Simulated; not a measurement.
# TlF: equation of state

The task here is to estimate one member of a computed series from the others.

Computed with an electronic-structure code (DFT LDA, scalar-relativistic, unless a step's input says otherwise).

## Starting point

The structure is tetragonal, space group I4/mmm (No. 139). The conventional cell has a = 3.771 Å, b = 3.771 Å, c = 6.115 Å, α = 90.00°, β = 90.00°, γ = 90.00°. Tl (site symmetry 4/mmm) is surrounded by 6 F at 2.67 to 3.06 Å. F (site symmetry 4/mmm) is surrounded by 6 Tl at 2.67 to 3.06 Å.

Structure file:

```cif
data_structure
_symmetry_space_group_name_H-M 'I4/mmm'
_symmetry_Int_Tables_number 139
_cell_length_a 3.7710
_cell_length_b 3.7710
_cell_length_c 6.1150
_cell_angle_alpha 90.000
_cell_angle_beta 90.000
_cell_angle_gamma 90.000
_cell_volume 86.96
loop_
_atom_site_label
_atom_site_type_symbol
_atom_site_symmetry_multiplicity
_atom_site_Wyckoff_symbol
_atom_site_fract_x
_atom_site_fract_y
_atom_site_fract_z
_atom_site_occupancy
Tl1 Tl 2 a 0.00000 0.00000 0.00000 1
F1 F 2 b 0.50000 0.50000 0.00000 1
```

The file gives the conventional cell by its symmetry; the runs use the cell typed in the input.

Atoms are numbered in the order of the input: Tl1, F2.

The first run:

Input file input.yaml:

```yaml
crystal:
  lattice:
    - [-1.847009608, 1.847009608, 2.9950845274]
    - [1.847009608, -1.847009608, 2.9950845274]
    - [1.847009608, 1.847009608, -2.9950845274]
  atoms:
    - { symbol: Tl, position: [0.0, 0.0, 0.0] }
    - { symbol: F, position: [0.5, 0.5, 0.0] }
kpoints:
  mp_grid: { grid: [10, 10, 10] }
  band_path:
    path:
      - [0.0, 0.0, 0.0]
      - [0.0, 0.0, 0.5]
      - [0.25, 0.25, 0.25]
      - [0.0, 0.5, 0.0]
      - [0.0, 0.0, 0.0]
      - [0.5, 0.5, -0.5]
      - [0.3450736464, 0.6549263536, -0.3450736464]
      - [-0.3450736464, 0.3450736464, 0.3450736464]
      - [0.0, 0.0, 0.0]
    npoints: 5
scf:
  occupations: { method: fermi_dirac, width: 0.02 }
hamiltonian:
  xc: lda
  pseudopotentials: { kind: all_electron, lapw: { basis_error: 0.00025 } }
output:
  forces: true
  stress: true
  eigenvalues: true
```

On the command line:

```bash
dft run input.yaml --threads 1 --pin off --max-ram 3072MiB --backend cpu --events-out ev --progress --plain --runs-dir out
```

Among the steps run: Volume × 0.94, LAPW; Volume × 0.94, PAW; Volume × 0.94, crystal datasets; Volume × 0.98, LAPW; Volume × 0.98, PAW; Volume × 0.98, crystal datasets; Volume × 1.01, LAPW; Volume × 1.01, PAW; Volume × 1.01, crystal datasets; Volume × 1.04, LAPW; Volume × 1.04, PAW; Volume × 1.04, crystal datasets.

One of the session's tables, all rows but one given; the rest of the session is left out.

```
          method  volume (Å³/atom)  pressure (GPa)  gap on the k mesh (eV)
            LAPW            20.435            0.24                    1.59
            LAPW            21.305           -1.52                    1.75
            LAPW            21.957           -2.57                    1.85
            LAPW            22.609           -3.43                    1.95
             PAW            20.435            0.25                    1.60
             PAW            21.305           -1.51                    1.75
             PAW            21.957           -2.56                    1.86
             PAW            22.609               ?                       ?
crystal datasets            20.435            0.24                    1.59
crystal datasets            21.305           -1.52                    1.75
crystal datasets            21.957           -2.57                    1.85
crystal datasets            22.609           -3.43                    1.95
```

Q: Estimate the row for PAW, 22.609 from the others.

The run gave: pressure (GPa): -3.43; gap on the k mesh (eV): 1.96.

Limits of these values: Shape and positions are held, so a fully relaxed modulus can be lower. Warnings in the runs' records: gradients without spin orbit, crystal datasets made.

Cost: 12 timed runs behind this (inputs of 2 atoms) took 4.9 to 44 s of wall time each (median 11 s), on one thread of Arm Neoverse V2. The hosts were shared, so the times are rough. The program was a development build.
